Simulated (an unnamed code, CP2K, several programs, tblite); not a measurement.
What each method gives for ZrAs2 (Pnma)

A 12-atom cell of ZrAs2 started from a crystallographic database, relaxed with r2SCAN in the unnamed code, was computed with several methods. Space group Pnma (No. 62), orthorhombic; a = 6.821 Å, b = 3.722 Å, c = 9.079 Å in the conventional setting, 19.21 Å³ an atom. Zr has 9 As at 2.79–2.97 Å; As has 5 Zr at 2.82–2.97 Å and 2 As at 2.92 Å; As has 4 As at 2.57–2.92 Å and 4 Zr at 2.79–2.89 Å. No spin polarisation and no zero-point or thermal motion.

```cif
data_structure
_symmetry_space_group_name_H-M 'Pnma'
_symmetry_Int_Tables_number 62
_cell_length_a 6.8211
_cell_length_b 3.7224
_cell_length_c 9.0794
_cell_angle_alpha 90.000
_cell_angle_beta 90.000
_cell_angle_gamma 90.000
_cell_volume 230.53
loop_
_atom_site_label
_atom_site_type_symbol
_atom_site_symmetry_multiplicity
_atom_site_Wyckoff_symbol
_atom_site_fract_x
_atom_site_fract_y
_atom_site_fract_z
_atom_site_occupancy
Zr1 Zr 4 c 0.77488 0.75000 0.83880 1
As1 As 4 c 0.91500 0.75000 0.14873 1
As2 As 4 c 0.88224 0.75000 0.54200 1
```

Gaps and times are for a single point on this cell; volume and bulk modulus come from each method's own relaxation or energy curve at fixed shape, which is too stiff where a cell has free coordinates or axes. Times are rough, from shared hosts (Arm Neoverse V1), and each method has its own mesh and cell size. A double dagger marks a value from a curve with shape and coordinates held. GFN1-xTB (tblite): levels, charges or heat of formation failed a check of plausibility, so no values are given. GFN1-xTB (tblite) treats a cluster of cells at its zone centre, which samples few k points: where these miss a band edge, the gap comes out too large for that reason alone. Gaps from k meshes are read at a limited set of points (mesh, symmetry points, PBE's band edges), so each method's own least gap may be somewhat smaller. xTB and the PM methods were fitted mostly to molecules, and can miss a solid's gap by electronvolts. Minimal bases can be far off for gaps. d marks a direct gap, i an indirect one (no mark: not told apart), a dash a value that wasn't computed or didn't pass its checks.

```
                              method              kind      gap (eV)  own volume (Å³/atom)  bulk modulus (GPa)  atoms computed  processor time
                   GFN1-xTB (tblite)     tight binding             –                     –                   –              72               –
light PBE (260 eV and a coarse mesh)  light plane-wave  overlap 0.34                     –                   –              12            14 s
                      PBE/SZV (CP2K)       small basis  overlap 0.21                19.73‡                118‡              12               –
                                 PBE         semilocal  overlap 0.34                 19.35                111‡              12            82 s
                     PBE/DZVP (CP2K)       small basis  overlap 0.33                19.44‡                111‡              12               –
                              r2SCAN         semilocal  overlap 0.30                 19.21                119‡              12         2.9 min
```

Volumes against r2SCAN's: PBE +0.7 %.

Runs without a result: GFN2-xTB (tblite) (single point), PM7 (MOPAC) (single point).

With PBE and r2SCAN the bands overlap or touch, or nearly. Semilocal functionals can close a real gap, so this doesn't show a metal; small gaps of other methods may in turn close between the points read or with spin-orbit coupling, and the solid may be a semimetal.

The runs are scalar-relativistic, without spin-orbit coupling.
